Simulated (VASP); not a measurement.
# LiHF2 in VASP: one cell, several levels of theory, part 2 of 2

VASP 6.6.1, plane waves, PAW.

## 3. r2SCAN

Input file INCAR:

```
ENCUT = 520.000000
SIGMA = 0.010000
EDIFF = 1.00e-07
ALGO = Normal
METAGGA = R2SCAN
PREC = Accurate
IBRION = -1
ISIF = 2
ISMEAR = 0
NBANDS = 17
NELM = 120
NSW = 0
LASPH = .TRUE.
LCHARG = .FALSE.
LWAVE = .FALSE.
LREAL = .FALSE.
```

Input file KPOINTS:

```
KPOINTS created by Atomic Simulation Environment
0
Gamma
10 10 6
0 0 0
```

Input file KPOINTS_OPT:

```
special points
10
Reciprocal
0.0000000000 0.0000000000 0.0000000000 1
0.3459425524 -0.3459425524 0.0000000000 1
0.6540574476 0.3459425524 -1.0000000000 1
0.5000000000 0.5000000000 -1.0000000000 1
0.5000000000 0.5000000000 -0.5000000000 1
0.6918294223 0.3081705777 -0.5000000000 1
0.3081705777 -0.3081705777 0.5000000000 1
0.0000000000 0.0000000000 0.5000000000 1
0.5000000000 0.0000000000 0.0000000000 1
0.0000000000 0.0729170000 0.3697920000 1
```

Input file POSCAR:

```
Li H  F
 1.0000000000000000
     2.4615909196999999   -1.4284334511000001   -0.2500971740000000
     2.4615909196999999    1.4284334511000001   -0.2500971740000000
    -2.8490365447000001    0.0000000000000000    4.5594951999999997
 Li  H   F
   1   1   2
Cartesian
  0.0000000000000000  0.0000000000000000  0.0000000000000000
 -1.4245182723499998  0.0000000000000000  2.2797475999999999
 -1.3091998130710529  0.0000000000000000  3.3936635646604252
  3.3833451077710519 -0.0000000000000000  0.6656372873395755
```

Launch:

```console
$ mpirun -np 1 vasp_std
```

Printed to the terminal (iteration lines stand in OSZICAR):

```text
POSCAR found type information on POSCAR LiH F
 POSCAR found :  3 types and       4 ions
 -----------------------------------------------------------------------------
|                                                                             |
|                                                                             |
|     You enforced a specific xc type in the INCAR file but a different       |
|     I HOPE YOU KNOW WHAT YOU ARE DOING!                                     |
|                                                                             |
 -----------------------------------------------------------------------------

 LDA part: xc-table for (None), standard interpolation
 POSCAR, INCAR and KPOINTS ok, starting setup
 FFT: planning ... GRIDC
 FFT: planning ... GRID_SOFT
 FFT: planning ... GRID
 WAVECAR not read
 entering main loop
 Start KPOINTS_OPT (optional k-point list driver)
k-point batch [1-10\10]
```

OSZICAR:

```text
N       E                     dE             d eps       ncg     rms          rms(c)
DAV:   1     0.731420226301E+02    0.73142E+02   -0.99229E+03  5912   0.108E+03
DAV:   2    -0.247638776453E+02   -0.97906E+02   -0.95543E+02  7579   0.263E+02
DAV:   3    -0.282772360663E+02   -0.35134E+01   -0.34942E+01  7284   0.444E+01
DAV:   4    -0.283569119980E+02   -0.79676E-01   -0.79589E-01  6853   0.723E+00
DAV:   5    -0.283589702814E+02   -0.20583E-02   -0.20581E-02  6786   0.934E-01    0.576E+00
DAV:   6    -0.218919135966E+02    0.64671E+01   -0.83376E-01  7204   0.839E+00    0.241E+00
DAV:   7    -0.218752830444E+02    0.16631E-01   -0.70983E-01  7449   0.773E+00    0.168E+00
DAV:   8    -0.219082959361E+02   -0.33013E-01   -0.26729E-01  6064   0.501E+00    0.126E+00
DAV:   9    -0.218720930508E+02    0.36203E-01   -0.69681E-02  6737   0.238E+00    0.322E-01
DAV:  10    -0.218705440537E+02    0.15490E-02   -0.11215E-02  6846   0.993E-01    0.974E-02
DAV:  11    -0.218706191583E+02   -0.75105E-04   -0.16125E-04  7373   0.118E-01    0.673E-02
DAV:  12    -0.218705567280E+02    0.62430E-04   -0.17736E-04  6233   0.131E-01    0.464E-03
DAV:  13    -0.218705570284E+02   -0.30033E-06   -0.60317E-06  7593   0.232E-02    0.433E-03
DAV:  14    -0.218705566712E+02    0.35718E-06   -0.54812E-07  6888   0.680E-03    0.984E-04
DAV:  15    -0.218705565997E+02    0.71464E-07   -0.28500E-08  4340   0.166E-03
   1 F= -.21870557E+02 E0= -.21870557E+02  d E =-.109674E-97
       N       E                     dE             ncg
DAV:   1     0.395397153000E+04   -0.84180E+04      340
DAV:   2     0.294153842624E+04   -0.10124E+04      415
DAV:   3     0.290629649067E+04   -0.35242E+02      468
DAV:   4     0.290557269997E+04   -0.72379E+00      400
DAV:   5     0.290555197517E+04   -0.20725E-01      404
DAV:   6     0.290555148119E+04   -0.49398E-03      452
DAV:   7     0.290555146604E+04   -0.15152E-04      462
DAV:   8     0.290555146550E+04   -0.54224E-06      371
DAV:   9     0.290555146548E+04   -0.23115E-07      351
```

OUTCAR, selected sections:

```text
k-points           NKPTS =    172   k-points in BZ     NKDIM =    172   number of bands    NBANDS=     17

   NELECT =      18.0000    total number of electrons

   dimension x,y,z NGX =    24 NGY =   24 NGZ =   40
   dimension x,y,z NGXF=    48 NGYF=   48 NGZF=   80

  energy-cutoff  :      520.00
  volume of cell :       30.03
      direct lattice vectors                 reciprocal lattice vectors
     2.461590920 -1.428433451 -0.250097174     0.216890031 -0.350033808  0.135525447
     2.461590920  1.428433451 -0.250097174     0.216890031  0.350033808  0.135525447
    -2.849036545  0.000000000  4.559495200     0.023793680  0.000000000  0.234190193

 k-points in reciprocal lattice and weights: KPOINTS created by Atomic Simulation Env
   0.00000000  0.00000000  0.00000000       0.002
   0.10000000 -0.00000000  0.00000000       0.007
   0.20000000 -0.00000000  0.00000000       0.007
   0.30000000  0.00000000 -0.00000000       0.007
   0.40000000  0.00000000 -0.00000000       0.007
   0.50000000  0.00000000  0.00000000       0.003
   0.10000000  0.10000000  0.00000000       0.003
   0.20000000  0.10000000  0.00000000       0.007
[... 164 more k-points ...]

 E-fermi :  -2.6429

 k-point     1 :       0.0000    0.0000    0.0000
  band No.  band energies     occupation
      1     -44.1824      2.00000
      2     -25.3516      2.00000
      3     -23.6991      2.00000
      4      -8.9600      2.00000
      5      -3.2214      2.00000
      6      -3.2210      2.00000
      7      -3.0470      2.00000
      8      -3.0466      2.00000
      9      -2.9505      2.00000
     10       6.8986      0.00000
     11      12.0014      0.00000
     12      16.8952      0.00000
     13      17.6100      0.00000
     14      20.0293      0.00000
     15      20.0306      0.00000
     16      23.3127      0.00000
     17      23.3167      0.00000

 k-point     2 :       0.1000   -0.0000    0.0000
  band No.  band energies     occupation
      1     -44.1782      2.00000
      2     -25.3093      2.00000
      3     -23.6945      2.00000
      4      -8.8746      2.00000
      5      -3.4333      2.00000
      6      -3.3690      2.00000
      7      -3.3345      2.00000
      8      -2.9812      2.00000
      9      -2.9531      2.00000
     10       7.2558      0.00000
     11      12.3213      0.00000
     12      16.7494      0.00000
     13      17.4904      0.00000
     14      19.9108      0.00000
     15      19.9847      0.00000
     16      20.9192      0.00000
     17      23.6250      0.00000

 k-point     3 :       0.2000   -0.0000    0.0000
  band No.  band energies     occupation
      1     -44.1672      2.00000
      2     -25.1918      2.00000
      3     -23.6886      2.00000
      4      -8.6308      2.00000
      5      -4.0542      2.00000
      6      -3.8146      2.00000
      7      -3.6247      2.00000
      8      -3.1162      2.00000
      9      -2.9368      2.00000
     10       8.2411      0.00000
     11      12.9936      0.00000
     12      16.3899      0.00000
     13      17.3822      0.00000
     14      18.1979      0.00000
     15      19.6802      0.00000
     16      19.9192      0.00000
     17      23.7831      0.00000

 k-point     4 :       0.3000    0.0000   -0.0000
  band No.  band energies     occupation
      1     -44.1536      2.00000
      2     -25.0252      2.00000
      3     -23.7017      2.00000
      4      -8.2805      2.00000
      5      -4.8419      2.00000
      6      -4.2329      2.00000
      7      -3.8790      2.00000
      8      -3.4009      2.00000
      9      -2.9360      2.00000
     10       9.6375      0.00000
     11      13.3336      0.00000
     12      16.1028      0.00000
     13      16.2858      0.00000
     14      17.3611      0.00000
     15      19.2552      0.00000
     16      19.8164      0.00000
     17      23.3501      0.00000

 k-point     5 :       0.4000    0.0000   -0.0000
  band No.  band energies     occupation
      1     -44.1427      2.00000
      2     -24.8667      2.00000
      3     -23.7357      2.00000
      4      -7.9423      2.00000
      5      -5.4699      2.00000
      6      -4.4736      2.00000
      7      -4.0635      2.00000
      8      -3.7136      2.00000
      9      -2.9506      2.00000
     10      11.1720      0.00000
     11      13.2357      0.00000
     12      14.5800      0.00000
     13      15.7194      0.00000
     14      17.9597      0.00000
     15      19.0055      0.00000
     16      19.6502      0.00000
     17      23.0679      0.00000

 k-point     6 :       0.5000    0.0000    0.0000
  band No.  band energies     occupation
      1     -44.1385      2.00000
      2     -24.7972      2.00000
      3     -23.7569      2.00000
      4      -7.7937      2.00000
      5      -5.7126      2.00000
      6      -4.5297      2.00000
      7      -4.1307      2.00000
      8      -3.8687      2.00000
      9      -2.9581      2.00000
     10      12.2303      0.00000
     11      13.1075      0.00000
     12      13.6744      0.00000
     13      15.3312      0.00000
     14      18.6469      0.00000
     15      18.6484      0.00000
     16      19.5630      0.00000
     17      23.0045      0.00000

 k-point     7 :       0.1000    0.1000    0.0000
  band No.  band energies     occupation
      1     -44.1782      2.00000
      2     -25.2821      2.00000
      3     -23.7352      2.00000
      4      -8.7578      2.00000
      5      -3.6622      2.00000
      6      -3.2442      2.00000
      7      -3.1579      2.00000
      8      -3.1112      2.00000
      9      -3.0583      2.00000
     10       7.3495      0.00000
     11      12.2065      0.00000
     12      16.6942      0.00000
     13      17.6864      0.00000
     14      19.7405      0.00000
     15      19.9661      0.00000
     16      21.6129      0.00000
     17      23.3875      0.00000

[... the tables of k-points 8 to 172 left out ...]

  Total        0.9496536      0.9240090      2.0749537      0.0000000      0.0000000      0.1192330
  in kB       50.6685670     49.3003064    110.7087131      0.0000000      0.0000000      6.3616506
  external PRESSURE =      70.2258621 kB  Pullay stress =       0.0000000 kB

 POSITION                                       TOTAL-FORCE (eV/Angst)
 -----------------------------------------------------------------------------------
      0.00000      0.00000      0.00000        -0.000000      0.000000      0.000000
     -1.42452      0.00000      2.27975        -0.000000      0.000000      0.000000
     -1.30920      0.00000      3.39366         0.004843      0.000000      0.057009
      3.38335      0.00000      0.66564        -0.004843      0.000000     -0.057009
 -----------------------------------------------------------------------------------
    total drift:                               -0.000000     -0.000000      0.000000

  FREE ENERGIE OF THE ION-ELECTRON SYSTEM (eV)
  ---------------------------------------------------
  free  energy   TOTEN  =       -21.8705565997 eV

  energy  without entropy=      -21.8705565997  energy(sigma->0) =      -21.87055660
```

Hardware: 1 MPI rank of Intel Xeon Platinum 8488C, shared host.

The levels at the points of KPOINTS_OPT are read from vasprun.xml.

Band energies at the special points (eV, zero at the top of v, the last band that the electrons fill by count):

| point | v−1 | v | c | c+1 |
| --- | --- | --- | --- | --- |
| Γ | -0.26 | -0.16 | 9.69 | 14.79 |
| C | -1.34 | -0.46 | 15.78 | 16.11 |
| C_2 | -1.34 | -0.46 | 15.78 | 16.11 |
| Y_2 | -1.08 | -0.17 | 15.01 | 15.90 |
| M_2 | -0.68 | -0.46 | 13.40 | 15.09 |
| D | -1.02 | -0.51 | 15.49 | 16.35 |
| D_2 | -1.02 | -0.51 | 15.49 | 16.35 |

r2SCAN gives an indirect gap of 9.69 eV, from (0.00, 0.07, 0.37) to Γ; the least direct gap is 9.85 eV. Pressure: 7.02 GPa, and the largest force is 0.057 eV/Å, on atom 3 (F).

## 4. What came out

The summary covers parts 1 to 2.

```
 level  gap (eV)  pressure (GPa)  largest force (eV/Å)  unnamed: gap (eV)  unnamed: pressure (GPa)  unnamed: force (eV/Å)
   PBE      8.85           11.62                 0.156              8.88                   11.88                 0.096
r2SCAN      9.69            7.02                 0.057              9.65                    7.29                 0.027
```

What this shows: The gap spans 8.85 eV (PBE) to 9.69 eV (r2SCAN). The pressure is highest with PBE (11.6 GPa) and lowest with r2SCAN (7.0 GPa), which orders the cells that they would relax to. Forces up to 0.16 eV/Å (PBE) show atoms off their equilibrium places at that level; the least is 0.057 eV/Å (r2SCAN). The two programs agree on the gap within 0.04 eV, far less than the spread between functionals. Datasets and cutoffs are each program's own.

Wall time of the runs with 4 atoms in the input: PBE single point, 84 s; r2SCAN single point, 3.5 min. They ran on one MPI rank of Intel Xeon Platinum 8488C. Each time covers all that its run computed. The machines were shared with other jobs, which can slow a run.
